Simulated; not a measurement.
Theory: DFT PBE, scalar-relativistic, plane waves, PAW.

Settings: cutoff 420 eV, Γ-centred mesh 18×18×8 on the computed 3-atom cell, Gaussian smearing of 0.10 eV; no spin polarisation.

Structure with the computed forces (eV/Å) in the last three columns:

```xyz
3
Lattice="2.8912 0.0000 0.0000 -1.4456 2.5038 0.0000 0.0000 0.0000 5.4381" Properties=species:S:1:pos:R:3:forces:R:3 pbc="T T T" pressure_GPa=41.74
Ag    1.4456    0.8346    1.3653    0.0000    0.0000    5.2960
Ag    0.0000    1.6692    4.0727    0.0000    0.0000   -5.2960
F     0.0000    0.0000    0.0000    0.0000    0.0000    0.0000
```

Stress tensor (GPa, compression positive):

```
39.92  0.00  0.00
 0.00 39.92  0.00
 0.00  0.00 45.38
```

Spin polarisation was left out, and a magnetic state may lie lower.

Run time: the PBE single point behind this (3 atoms in its input) took 13 s (wall time) on one thread (processor not recorded). The program was a development build.
